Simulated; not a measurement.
# TaMo: what changed settings do, part 2 of 3

Aim: change settings of a sound input for TaMo at random, sound and unsound, see how each run ends, and step back from each failure until it runs.

DFT PBE, scalar-relativistic, plane waves, PAW for the reference; the trials change it, as their inputs show. The steps go on from the part before.

These settings were drawn at random to show what each does; none of the numbers is a converged property of the crystal.

The input of step 2, to which the differences refer:

```yaml
crystal:
  lattice:
    - [1.60970798, -2.3293974034, 0.0]
    - [1.60970798, 2.3293974034, 0.0]
    - [0.0, 0.0, 4.4599889633]
  atoms:
    - { symbol: Ta, position: [0.5, 0.5, 0.5] }
    - { symbol: Mo, position: [0.0, 0.0, 0.0] }
basis:
  ecutwfc: 420
kpoints:
  mp_grid: { grid: [6, 6, 4] }
hamiltonian:
  xc: pbe
scf:
  occupations: { method: gaussian, width: 0.1 }
output:
  forces: true
  stress: true
  eigenvalues: true
```

### 5 Trial 2, with the band count set back

Input file input.yaml:

```yaml
crystal:
  lattice:
    - [1.60970798, -2.3293974034, 0.0]
    - [1.60970798, 2.3293974034, 0.0]
    - [0.0, 0.0, 4.4599889633]
  atoms:
    - { symbol: Ta, position: [0.5, 0.5, 0.5] }
    - { symbol: Mo, position: [0.0, 0.0, 0.0] }
basis:
  ecutwfc: 110.0
kpoints:
  mp_grid: { grid: [6, 6, 4] }
hamiltonian:
  xc: pbe
scf:
  occupations: { method: gaussian, width: 0.0051 }
  max_iter: 97
output:
  forces: true
  stress: true
  eigenvalues: true
relax:
  adjacent_minimum: "off"
  f_tol: 0.009
  max_steps: 10
  cell: { p_target: -3 }
```

Run with:

```
$ dft run input.yaml --threads 1 --pin off --max-ram 1331MiB --backend cpu --events-out ev --progress --plain --runs-dir out
```

Standard output:

```text
Warning: basis.ecutwfc = 110 eV is below the records' recommended 420 eV, and the density's cutoff is lower with it unless basis.ecutrho_ratio is high enough to keep the records' density cutoff: compare with a run at a higher cutoff
Warning: RAYON_NUM_THREADS=1 ignored (pool sized by the plan → 1); use --threads N
The last accepted step is kept in <dir> (removed where the run ends without a failure and the disk answers)
Engine: dft, x86_64-unknown-linux-gnu
Pseudopotentials: kind: paw
Pseudopotential: Ta, paw, valence charge 13, recommended cutoff 420 eV (normal), Ta.paw
Pseudopotential: Mo, paw, valence charge 14, recommended cutoff 420 eV (normal), Mo.paw
Functional definition: PBE
  parameter kappa = 0.804
  parameter beta = 0.06672455060314922
  exchange = pbe_x(kappa = kappa, mu = beta*pi^2/3)
  correlation = pbe_c(beta = beta)
Crystal: 2 atoms, lattice volume = 33.447 Å³
Basis set: ecut = 110 eV, 91 PW (Γ), exchange–correlation on 20×20×32 points (8 copies of the dense FFT grid, shifted against one another)
Bands: 18, of which v1, the nominal top of the filled ones, is band 14 counted from 1 (13 counted from 0)
Symmetry: 8 space group operations
Space group: Cmmm (ITA 65), of the structure as read, at distance tolerance 3.2e-5 Å
k-points: 39 of 144
Non-local potential: Ta, projectors of the file, l = 0: 3, l = 1: 2, l = 2: 2, l = 3: 1
Non-local potential: Mo, projectors of the file, l = 0: 3, l = 1: 2, l = 2: 2, l = 3: 1
PAW form: soft (Blöchl's): semilocal exchange-correlation on the pseudo side does not see the compensation charge
PAW one-centre angular grid: Ta, 590 points (default); XC on 64 Gauss nodes
PAW one-centre angular grid: Mo, 590 points (default); XC on 64 Gauss nodes
Initial density: superposition of atomic densities (neutral atoms: chi_scale 0, normalization atom), corrected by the library's trained network
Initial wavefunctions: pseudopotential atomic-orbital guess
Functional: x = pbe(κ = 0.804, μ = 0.2195149727645171), c = pbe(β = 0.06672455060314922)
SCF iter   1: F=—  HF=-14815.992578 eV  |F-HF|=—  |Δ(HF+E_count)|=         —  Δρ=3.50e-1  dr2=3.58e1  ethr=1.77e-3  ⟨swp⟩=4.6  Hψ=2827  notcnv=0
preconditioner: auto → none  [metal: Δε(μ)=0.001 eV  Ē_g=7.327 eV  σ=0.005 eV  W_gap=0.11  n_scr=6 (ndim 8)  ℏωp=21.3 eV  f_vac=0.000  D(μ)=9.25/eV (n_scr^D=188)  sad-step TF]
SCF iter   2: F=—  HF=-14807.547953 eV  |F-HF|=—  |Δ(HF+E_count)|=    8.44e0  Δρ=2.44e-1  dr2=2.30e1  ethr=1.77e-3  ⟨swp⟩=2.0  Hψ=1694  notcnv=0  defer=22
SCF iter   3: F=—  HF=-14797.784901 eV  |F-HF|=—  |Δ(HF+E_count)|=    9.76e0  Δρ=5.60e-2  dr2=1.53e0  ethr=1.77e-3  ⟨swp⟩=3.7  Hψ=2043  notcnv=0  defer=20
SCF iter   4: F=—  HF=-14797.325616 eV  |F-HF|=—  |Δ(HF+E_count)|=   4.59e-1  Δρ=1.57e-2  dr2=3.02e-1  ethr=1.77e-3  ⟨swp⟩=2.2  Hψ=1603  notcnv=0  defer=21
SCF iter   5: F=—  HF=-14797.264975 eV  |F-HF|=—  |Δ(HF+E_count)|=   6.06e-2  Δρ=3.96e-3  dr2=1.19e-2  ethr=1.12e-3  ⟨swp⟩=2.6  Hψ=1030  notcnv=0  defer=20
SCF iter   6: F=—  HF=-14797.263109 eV  |F-HF|=—  |Δ(HF+E_count)|=   1.87e-3  Δρ=6.72e-4  dr2=1.14e-4  ethr=4.40e-5  ⟨swp⟩=2.1  Hψ=1042  notcnv=0  defer=20
SCF iter   7: F=—  HF=-14797.263081 eV  |F-HF|=—  |Δ(HF+E_count)|=   2.84e-5  Δρ=1.41e-4  dr2=4.14e-6  ethr=4.21e-7  ⟨swp⟩=2.2  Hψ=920  notcnv=0  defer=20
SCF iter   8: F=—  HF=-14797.262533 eV  |F-HF|=—  |Δ(HF+E_count)|=   5.47e-4  Δρ=5.52e-5  dr2=1.04e-6  ethr=1.53e-8  ⟨swp⟩=2.1  Hψ=1033  notcnv=0  defer=20
SCF iter   9: F=-14797.262533 eV  HF=-14797.262533 eV  |F-HF|=7.87e-9  |Δ(HF+E_count)|=   9.85e-8  Δρ=6.45e-6  dr2=1.30e-8  ethr=3.70e-10  ⟨swp⟩=4.7  Hψ=2668  notcnv=0
the search or the solves at the SCF's close seem to have found levels that the self-consistency loop had missed (the run counts 1). By its estimate they hold under 1e-12 electrons; where the run keeps them, the occupations were computed again with them
SCF 1 converged in 9 iterations: F = -14797.262533 eV  dr2 = 1.30e-8
relax step   1: F+E_penalty+E_count = -14797.26253322 eV  Δ(F+E_penalty+E_count) = +0.000e0 eV  max|allowed force component| = 1.578e-30 eV/Å  Δτ_max = 0.0000 Å  P = -4.466 GPa  Ω = 33.447 Å³  (9 SCF iters, dr2 threshold 1.00e-7 eV, accepted)
Crystal: 2 atoms, lattice volume = 33.050 Å³
Basis set: ecut = 110 eV, 83 PW (Γ), exchange–correlation on 20×20×32 points (8 copies of the dense FFT grid, shifted against one another)
Initial density: handed on by an earlier stage of this run
Initial wavefunctions: those handed on with the density
iter 1 solved again at ethr=4.56e-4 eV; its pass at ethr=3.10e-3 eV (dr2=1.23e-1 eV) is discarded
SCF iter   1: F=—  HF=-14798.562506 eV  |F-HF|=—  |Δ(HF+E_count)|=         —  Δρ=2.78e-2  dr2=1.23e-1  ethr=4.56e-4  ⟨swp⟩=1.0  Hψ=3735  notcnv=0
preconditioner: auto → none  [insulator: Δε(μ)=0.031 eV  Ē_g=6.597 eV  σ=0.005 eV  W_gap=0.75  n_scr=6 (ndim 8)  ℏωp=21.4 eV  f_vac=0.000  D(μ)=4.90/eV (n_scr^D=82)  ε∞_Penn≈11.5]
SCF iter   2: F=—  HF=-14798.553151 eV  |F-HF|=—  |Δ(HF+E_count)|=   9.35e-3  Δρ=1.33e-2  dr2=2.05e-2  ethr=4.56e-4  ⟨swp⟩=1.1  Hψ=705  notcnv=0
SCF iter   3: F=—  HF=-14798.552683 eV  |F-HF|=—  |Δ(HF+E_count)|=   4.67e-4  Δρ=1.80e-3  dr2=1.49e-3  ethr=7.58e-5  ⟨swp⟩=1.0  Hψ=703  notcnv=0
SCF iter   4: F=—  HF=-14798.552476 eV  |F-HF|=—  |Δ(HF+E_count)|=   2.07e-4  Δρ=3.24e-4  dr2=9.85e-5  ethr=5.52e-6  ⟨swp⟩=2.0  Hψ=887  notcnv=0
SCF iter   5: F=—  HF=-14798.551581 eV  |F-HF|=—  |Δ(HF+E_count)|=   8.95e-4  Δρ=1.06e-4  dr2=8.25e-6  ethr=3.65e-7  ⟨swp⟩=1.7  Hψ=755  notcnv=0
SCF iter   6: F=-14798.551580 eV  HF=-14798.551580 eV  |F-HF|=3.07e-8  |Δ(HF+E_count)|=   1.77e-6  Δρ=1.56e-5  dr2=6.35e-8  ethr=7.41e-10  ⟨swp⟩=3.0  Hψ=2303  notcnv=0
the search or the solves at the SCF's close seem to have found levels that the self-consistency loop had missed (the run counts 1). By its estimate they hold under 1e-12 electrons; where the run keeps them, the occupations were computed again with them
SCF 2 converged in 6 iterations: F = -14798.551580 eV  dr2 = 6.35e-8
relax step   2: F+E_penalty+E_count = -14798.55157954 eV  Δ(F+E_penalty+E_count) = -1.289e0 eV  max|allowed force component| = 7.396e-31 eV/Å  Δτ_max = 0.0000 Å  P = +15.098 GPa  Ω = 33.050 Å³  energy of the carried Pulay correction = +1.871e0 eV  (6 SCF iters, dr2 threshold 2.00e-7 eV, rejected (line search))
Crystal: 2 atoms, lattice volume = 33.460 Å³
iter 1 solved again at ethr=2.47e-4 eV; its pass at ethr=3.10e-3 eV (dr2=6.68e-2 eV) is discarded
SCF iter   1: F=—  HF=-14797.102317 eV  |F-HF|=—  |Δ(HF+E_count)|=         —  Δρ=2.08e-2  dr2=6.69e-2  ethr=2.47e-4  ⟨swp⟩=1.1  Hψ=3684  notcnv=0
preconditioner: auto → none  [metal: Δε(μ)=0.003 eV  Ē_g=6.535 eV  σ=0.005 eV  W_gap=0.32  n_scr=6 (ndim 8)  ℏωp=21.3 eV  f_vac=0.000  D(μ)=7.04/eV (n_scr^D=134)]
SCF iter   2: F=—  HF=-14797.097231 eV  |F-HF|=—  |Δ(HF+E_count)|=   5.09e-3  Δρ=1.00e-2  dr2=1.30e-2  ethr=2.47e-4  ⟨swp⟩=1.2  Hψ=709  notcnv=0
SCF iter   3: F=—  HF=-14797.097023 eV  |F-HF|=—  |Δ(HF+E_count)|=   2.08e-4  Δρ=1.81e-3  dr2=2.71e-3  ethr=4.80e-5  ⟨swp⟩=1.8  Hψ=771  notcnv=0
SCF iter   4: F=—  HF=-14797.096710 eV  |F-HF|=—  |Δ(HF+E_count)|=   3.13e-4  Δρ=2.55e-4  dr2=1.77e-5  ethr=1.00e-5  ⟨swp⟩=2.0  Hψ=900  notcnv=0
SCF iter   5: F=—  HF=-14797.096097 eV  |F-HF|=—  |Δ(HF+E_count)|=   6.13e-4  Δρ=7.99e-5  dr2=2.72e-6  ethr=6.57e-8  ⟨swp⟩=2.2  Hψ=1089  notcnv=0
SCF iter   6: F=—  HF=-14797.096096 eV  |F-HF|=—  |Δ(HF+E_count)|=   4.33e-7  Δρ=2.64e-5  dr2=8.23e-7  ethr=1.01e-8  ⟨swp⟩=2.0  Hψ=857  notcnv=0
SCF iter   7: F=—  HF=-14797.096096 eV  |F-HF|=—  |Δ(HF+E_count)|=   1.39e-7  Δρ=1.42e-5  dr2=1.86e-7  ethr=3.05e-9  ⟨swp⟩=1.2  Hψ=710  notcnv=0
SCF iter   8: F=—  HF=-14797.096096 eV  |F-HF|=—  |Δ(HF+E_count)|=   4.26e-8  Δρ=3.08e-6  dr2=6.41e-9  ethr=6.88e-10  ⟨swp⟩=1.4  Hψ=728  notcnv=0
SCF iter   9: F=—  HF=-14797.096096 eV  |F-HF|=—  |Δ(HF+E_count)|=   1.38e-9  Δρ=2.90e-7  dr2=3.90e-11  ethr=2.37e-11  ⟨swp⟩=1.8  Hψ=777  notcnv=0
SCF iter  10: F=-14797.096096 eV  HF=-14797.096096 eV  |F-HF|=3.64e-12  |Δ(HF+E_count)|=  5.46e-12  Δρ=3.68e-8  dr2=6.45e-13  ethr=1.00e-12  ⟨swp⟩=4.5  Hψ=2164  notcnv=0
the search or the solves at the SCF's close seem to have found levels that the self-consistency loop had missed (the run counts 1). By its estimate they hold under 1e-12 electrons; where the run keeps them, the occupations were computed again with them
SCF 3 converged in 10 iterations: F = -14797.096096 eV  dr2 = 6.45e-13
relax step   3: F+E_penalty+E_count = -14797.09609601 eV  Δ(F+E_penalty+E_count) = +1.664e-1 eV  max|allowed force component| = 9.861e-32 eV/Å  Δτ_max = 0.0000 Å  P = -5.088 GPa  Ω = 33.460 Å³  energy of the carried Pulay correction = -2.372e-1 eV  (10 SCF iters, accepted)
[... 11 lines left out ...]
relax step   4: F+E_penalty+E_count = -14797.38337662 eV  Δ(F+E_penalty+E_count) = -2.873e-1 eV  max|allowed force component| = 6.903e-31 eV/Å  Δτ_max = 0.0000 Å  P = -2.532 GPa  Ω = 33.410 Å³  energy of the carried Pulay correction = +7.543e-2 eV  (7 SCF iters, dr2 threshold 2.00e-7 eV, rejected (line search))
[... 12 lines left out ...]
relax step   5: F+E_penalty+E_count = -14797.31592834 eV  Δ(F+E_penalty+E_count) = -2.198e-1 eV  max|allowed force component| = 0.000e0 eV/Å  Δτ_max = 0.0000 Å  P = -3.333 GPa  Ω = 33.426 Å³  energy of the carried Pulay correction = -1.955e-2 eV  (8 SCF iters, accepted)
[... 13 lines left out ...]
relax step   6: F+E_penalty+E_count = -14797.34444710 eV  Δ(F+E_penalty+E_count) = -2.852e-2 eV  max|allowed force component| = 8.382e-31 eV/Å  Δτ_max = 0.0000 Å  P = -3.098 GPa  Ω = 33.421 Å³  energy of the carried Pulay correction = +8.877e-3 eV  (6 SCF iters, dr2 threshold 2.00e-7 eV, accepted)
[... 12 lines left out ...]
relax step   7: F+E_penalty+E_count = -14797.35623292 eV  Δ(F+E_penalty+E_count) = -1.179e-2 eV  max|allowed force component| = 2.514e-30 eV/Å  Δτ_max = 0.0000 Å  P = -3.000 GPa  Ω = 33.420 Å³  energy of the carried Pulay correction = +2.063e-2 eV  (6 SCF iters, dr2 threshold 4.58e-8 eV, accepted)
[... 12 lines left out ...]
relax step   8: F+E_penalty+E_count = -14797.98154903 eV  Δ(F+E_penalty+E_count) = -6.253e-1 eV  max|allowed force component| = 8.382e-31 eV/Å  Δτ_max = 0.0000 Å  P = -17.548 GPa  Ω = 33.420 Å³  stress off target by 4.37e1 GPa  SCF on the basis re-selected at this cell (its energy is not comparable with the rows above)  (8 SCF iters)
[... 12 lines left out ...]
relax step   9: F+E_penalty+E_count = -14799.58463717 eV  Δ(F+E_penalty+E_count) = -1.603e0 eV  max|allowed force component| = 7.396e-31 eV/Å  Δτ_max = 0.0000 Å  P = -3.315 GPa  Ω = 33.142 Å³  energy of the carried Pulay correction = +1.504e0 eV  (6 SCF iters, dr2 threshold 2.00e-7 eV, accepted)
Crystal: 2 atoms, lattice volume = 33.136 Å³
iter 1 solved again at ethr=3.64e-8 eV; its pass at ethr=3.10e-3 eV (dr2=9.82e-6 eV) is discarded
SCF iter   1: F=—  HF=-14799.616995 eV  |F-HF|=—  |Δ(HF+E_count)|=         —  Δρ=2.82e-4  dr2=9.88e-6  ethr=3.64e-8  ⟨swp⟩=2.2  Hψ=3198  notcnv=0
preconditioner: auto → none  [insulator: Δε(μ)=0.028 eV  Ē_g=6.578 eV  σ=0.005 eV  W_gap=1.00  n_scr=6 (ndim 8)  ℏωp=21.4 eV  f_vac=0.000  D(μ)=0.00/eV (n_scr^D=0)  ε∞_Penn≈11.6]
SCF iter   2: F=—  HF=-14799.616295 eV  |F-HF|=—  |Δ(HF+E_count)|=   7.00e-4  Δρ=1.36e-4  dr2=2.15e-6  ethr=3.64e-8  ⟨swp⟩=2.1  Hψ=969  notcnv=0
SCF iter   3: F=—  HF=-14799.616295 eV  |F-HF|=—  |Δ(HF+E_count)|=   2.73e-7  Δρ=1.36e-5  dr2=2.88e-8  ethr=7.97e-9  ⟨swp⟩=1.0  Hψ=702  notcnv=0
SCF iter   4: F=—  HF=-14799.616295 eV  |F-HF|=—  |Δ(HF+E_count)|=   6.62e-9  Δρ=2.83e-6  dr2=2.91e-9  ethr=1.07e-10  ⟨swp⟩=2.3  Hψ=1015  notcnv=0
SCF iter   5: F=—  HF=-14799.616295 eV  |F-HF|=—  |Δ(HF+E_count)|=  2.07e-10  Δρ=1.12e-6  dr2=3.61e-10  ethr=1.08e-11  ⟨swp⟩=1.4  Hψ=718  notcnv=0
SCF iter   6: F=-14799.616295 eV  HF=-14799.616295 eV  |F-HF|=3.64e-12  |Δ(HF+E_count)|=  4.91e-11  Δρ=1.44e-7  dr2=9.45e-12  ethr=1.00e-12  ⟨swp⟩=3.7  Hψ=2772  notcnv=0
SCF 10 converged in 6 iterations: F = -14799.616295 eV  dr2 = 9.45e-12
relax step  10: F+E_penalty+E_count = -14799.61629454 eV  Δ(F+E_penalty+E_count) = -3.166e-2 eV  max|allowed force component| = 2.090e-29 eV/Å  Δτ_max = 0.0000 Å  P = -2.992 GPa  Ω = 33.136 Å³  energy of the carried Pulay correction = +1.535e0 eV  (6 SCF iters, accepted)
Step failed. What follows is not a result of the run: it is the report of the last solve that finished, which converged after 6 SCF iterations.
Free energy (F): -14799.616295 eV
Harris-Foulkes:  -14799.616295 eV  (|F-HF|=3.64e-12)
Internal energy: -14799.616295 eV  (E = F + TS)
E sigma→0 (E₀):  -14799.616295 eV
Entropy (-TS):   -0.000000 eV (-0.000 meV/atom)
Fermi energy:    21.843931 eV
--- Per-component energies (eV) ---
  E_band       = -188.398663
  E_kinetic    = 762.776459
  E_local      = -1076.128610  (includes V_loc(G=0)·N_el)
  E_nonlocal   = 107.195933
  E_hartree    = 323.907560
  E_xc         = -389.643259
  E_vxc        = -421.306226  (∫ρ·V_xc dr)
  E_paw        = -11552.665750  (= ΣΔE_a)
  E_vpaw       = -208.784653  (= ΣTr[D̂ρ^β])
  E_aug_tail   = 0.033290  (compensation charges beyond the density's cutoff)
  E_ewald      = -2975.091918
  E_smearing   = -0.000000  (= −TS)
  E_closure    = 0.000000  (closes the sum)
  Σ components = -14799.616295   (vs F -14799.616295, Δ=0.00e0)
--- Forces (eV/Å), atoms counted from 1 ---
  atom   1  Ta    -0.00000000     0.00000000     0.00000000
  atom   2  Mo     0.00000000     0.00000000     0.00000000
  max |Σ_I F_I| component: 3.39e-29 eV/Å
--- Stress (GPa, compression-positive) ---
     -977.268409       0.000000      -0.000000
        0.000000    -949.712791      -0.000000
       -0.000000      -0.000000   -1021.824531
  P = ⅓ Tr σ = -982.9352 GPa (-9829.352 kbar)
--- Band table (eV; the first three rows and the last of 39) ---
  k-point 0: bands = ["-52.6031", "-50.8738", "-18.5763", "-18.2475", "-18.2119", "-12.9903", "-12.8150", "-12.7490", "12.7809", "15.8545", "17.0279", "21.3560", "21.4256", "21.4342", "23.0459", "24.3570", "24.6652", "25.9643"]
  k-point 1: bands = ["-52.6244", "-50.9319", "-18.8234", "-18.3685", "-17.9576", "-13.4949", "-13.4748", "-12.5929", "13.4910", "15.7940", "17.4043", "20.0309", "20.4020", "21.1157", "22.6031", "24.1522", "24.4788", "26.3128"]
  k-point 2: bands = ["-52.5458", "-50.6188", "-18.9791", "-17.6792", "-16.4194", "-13.6389", "-12.3878", "-12.0709", "15.1776", "15.3155", "17.5693", "19.7330", "21.8577", "21.9499", "23.8112", "24.1813", "25.2344", "25.5547"]
  k-point 38: bands = ["-52.4276", "-50.4342", "-17.8550", "-17.5648", "-17.1741", "-13.1464", "-12.9426", "-12.6467", "17.7633", "17.9088", "18.4754", "18.8862", "22.2459", "23.2130", "23.3172", "23.6923", "29.6739", "31.4976"]
End of that report.
this run last wrote the structure of step 10 to <dir>
Error: variable-cell relaxation did not converge after 10 `relax_step` rows, as none of its last 1 fresh-basis SCF(s) at a relaxed cell met both thresholds with a finite energy. The last misses `relax.cell.stress_tol`: largest allowed force component 8.38e-31 eV/Å (`relax.f_tol` 9.00e-3 eV/Å), stress off the target on the free part of the cell 4.37e1 GPa (`relax.cell.stress_tol` 5.00e-2 GPa), F+E_penalty+E_count -14797.98154903 eV. The closest is row 8, whose structure comes with this error. Larger ratio of force or stress to its threshold at each such SCF whose figures are numbers: 874.358. The dense FFT grid had 10×10×16 points at the cell where the steps before the first such SCF started and at every such SCF. After the last such SCF `relax.max_steps` ran out. If the threshold ratios fall while the rows' cell is stable, continue in a new run from this error's structure with a larger `relax.max_steps`. Ratios that fall only as the cell collapses won't converge, and for ratios that don't fall see `relax.cell`. Where this run's directory can be resumed (`checkpoint.write`), a resume goes on for up to `relax.max_steps` more
  cell:  # Å, volume = 33.4195 Å³
    - [1.6082223314186612, -2.30250458603075, -3.160885713837634e-20]
    - [1.6082223314186612, 2.30250458603075, 3.1608857138391734e-20]
    - [2.132780208877416e-32, 6.052000992786429e-20, 4.51256962260865]
  atoms:
    - { symbol: Ta, position: [0.5, 0.5, 0.5] }
    - { symbol: Mo, position: [-8.074152390530051e-38, 8.074152390530051e-38, -2.8298997121333476e-73] }
```

It took 12 s on 1 thread of an x86-64 CPU, shared host; peak memory 0.29 GiB.

The run stops unconverged after 72 SCF iterations.

### 6 Trial 2, with the task set back

input.yaml, as its differences from that of step 5:

```diff
@@ -21,6 +21 @@
   eigenvalues: true
-relax:
-  adjacent_minimum: "off"
-  f_tol: 0.009
-  max_steps: 10
-  cell: { p_target: -3 }
```

Run with:

```
$ dft run input.yaml --threads 1 --pin off --max-ram 1331MiB --backend cpu --events-out ev --progress --plain --runs-dir out
```

Standard output, shortened:

```text
Warning: basis.ecutwfc = 110 eV is below the records' recommended 420 eV, and the density's cutoff is lower with it unless basis.ecutrho_ratio is high enough to keep the records' density cutoff: compare with a run at a higher cutoff
Warning: RAYON_NUM_THREADS=1 ignored (pool sized by the plan → 1); use --threads N
[...]
Pseudopotentials: kind: paw
Pseudopotential: Ta, paw, valence charge 13, recommended cutoff 420 eV (normal), Ta.paw
Pseudopotential: Mo, paw, valence charge 14, recommended cutoff 420 eV (normal), Mo.paw
Functional definition: PBE
[...]
--- Forces (eV/Å), atoms counted from 1 ---
  atom   1  Ta     0.00000000     0.00000000     0.00000000
  atom   2  Mo    -0.00000000     0.00000000     0.00000000
[...]
--- Stress (GPa, compression-positive) ---
       -6.033615       0.000000      -0.000000
        0.000000     -33.354209      -0.000000
       -0.000000      -0.000000      25.989444
  P = ⅓ Tr σ = -4.4661 GPa (-44.661 kbar)
--- Band table (eV; the first three rows and the last of 39) ---
  k-point 0: bands = ["-53.0459", "-51.2608", "-18.9371", "-18.6547", "-18.4516", "-13.5647", "-13.1851", "-12.8132", "12.6120", "15.6984", "17.0637", "20.7669", "21.1762", "21.6515", "22.5604", "24.2654", "24.6678", "25.6590"]
[...]
```

Run time: 2.1 s. Hardware: 1 thread of an x86-64 CPU, shared host; peak memory 0.29 GiB.

The run converges in 9 SCF iterations on 39 irreducible k-points: energy 45.60 eV per atom above the reference, pressure -4.47 GPa, no gap on the mesh. It warns that the cutoff lies under the recommended one.

### 7 Trial 3

input.yaml, as its differences from that of step 2:

```diff
@@ -8,2 +8,3 @@
     - { symbol: Mo, position: [0.0, 0.0, 0.0] }
+total_charge: -0.1
 basis:
@@ -16,2 +17,4 @@
   occupations: { method: gaussian, width: 0.1 }
+  mixing: { algorithm: simple }
+  max_iter: 71
 output:
```

Run with:

```
$ dft run input.yaml --threads 1 --pin off --max-ram 1331MiB --backend cpu --events-out ev --progress --plain --runs-dir out
```

Standard output:

```text
Error: YAML parse error: error: line 18 column 24: unknown variant `simple`, expected one of auto, anderson, broyden, msr1
  --> <input>:18:24
   |
16 | scf:
17 |   occupations: { method: gaussian, width: 0.1 }
18 |   mixing: { algorithm: simple }
   |                        ^ unknown variant `simple`, expected one of auto, anderson, broyden, msr1
19 |   max_iter: 71
20 | output:
   |
```

It took 0.03 s on 1 thread, shared host; peak memory 0.05 GiB.

The program refuses the input.

### 8 Trial 3, with the mixing set back

input.yaml, as its differences from that of step 7:

```diff
@@ -17,3 +17,2 @@
   occupations: { method: gaussian, width: 0.1 }
-  mixing: { algorithm: simple }
   max_iter: 71
```

Run with:

```
$ dft run input.yaml --threads 1 --pin off --max-ram 1331MiB --backend cpu --events-out ev --progress --plain --runs-dir out
```

Standard output, shortened:

```text
[...]
SCF converged after 7 iterations
Free energy (F): -14886.493560 eV
[...]
E sigma→0 (E₀):  -14886.489169 eV
Entropy (-TS):   -0.008782 eV (-4.391 meV/atom)
Fermi energy:    19.658183 eV
[...]
--- Forces (eV/Å), atoms counted from 1 ---
  atom   1  Ta     0.00000000    -0.00000000     0.00000000
  atom   2  Mo     0.00000000     0.00000000     0.00000000
[...]
--- Stress (GPa, compression-positive) ---
        0.788947       0.000000      -0.000000
        0.000000       0.691639      -0.000000
       -0.000000      -0.000000       0.604975
  P = ⅓ Tr σ = 0.6952 GPa (6.952 kbar)
--- Band table (eV; the first three rows and the last of 39) ---
  k-point 0: bands = ["-47.3987", "-40.7877", "-15.2899", "-14.5899", "-14.3818", "-13.6312", "-13.5211", "-13.3439", "12.1842", "15.1346", "17.4749", "19.1396", "19.4525", "20.0718", "21.8690", "21.8736", "21.9354", "23.5079"]
[...]
```

It took 3.6 s on 1 thread of an x86-64 CPU, shared host; peak memory 0.33 GiB.

The run converges in 7 SCF iterations on 39 irreducible k-points: pressure 0.70 GPa (with the neutralising background of the charged cell), no gap on the mesh.

[end of part 2 of 3]
